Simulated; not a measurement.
Crystal: KNbO3.

```
Nb K O
1.0
     3.99600    0.00000    0.00000
     0.00000    3.99600    0.00000
     0.00000    0.00000    4.06300
Nb K O
1 1 3
Cartesian
  1.9980 1.9980 2.0315
  0.0000 0.0000 0.0731
  0.0000 1.9980 2.1940
  1.9980 0.0000 2.1940
  1.9980 1.9980 0.1788
```

Measurements of this composition are mostly on another form, of space group No. 38.

```yaml
Program: an electronic-structure code
Task: single point
Functional: PBE
Potentials_or_basis: all-electron LAPW, scalar-relativistic
Cutoff: 456 eV (chosen from the basis error)
Basis_error_allowed: 0.001 eV/atom
k_mesh: 7 × 7 × 7
Occupations: fermi-dirac, width 0.05 eV
Spin: no spin polarisation
```

On this cell: pressure 3.3 GPa; largest force 0.166 eV/Å; band gap on the k mesh 1.67 eV, indirect (least direct gap 2.43 eV).

The same run follows on a disturbed copy (atoms moved at random, drawn with an rms of 0.05 Å):

```
Nb K O
1.0
     3.99600    0.00000    0.00000
     0.00000    3.99600    0.00000
     0.00000    0.00000    4.06300
Nb K O
1 1 3
Cartesian
  2.0306 1.9613 1.9829
  -0.0815 -0.0220 0.0521
  -0.0052 1.9967 2.1975
  1.9853 0.0253 2.1657
  2.0021 1.9836 0.1945
```

Question: What does the disturbed cell give?

Answer: The energy moves by +13.2 meV/atom; pressure 6.2 GPa; largest force 1.425 eV/Å; band gap on the k mesh 1.83 eV, indirect (least direct gap 2.61 eV).

Forces on the atoms (eV/Å):
```
Nb  -0.158 -0.051  1.415
K    0.370  0.015 -0.072
O   -0.101  0.151 -0.053
O   -0.030 -0.281  0.093
O   -0.081  0.165 -1.383
```

Stress tensor (GPa, compression positive):
```
 2.65  0.01 -0.11
 0.01  3.94 -0.10
-0.11 -0.10 12.06
```

Caveats: an odd mesh through Γ misses points on the zone boundary, where band edges often lie.

Timing: of two timed runs behind this (PBE single point; inputs of 5 atoms), the shorter needed 27 s of wall time and the longer 1.9 min, on 4 threads of Intel Xeon Platinum 8375C (Ice Lake). Launch command: `dft run input.yaml --threads 4 --pin off --max-ram 12288MiB --backend cpu --events-out ev --progress --plain --runs-dir out`. The hosts were shared, and the program was a development build.
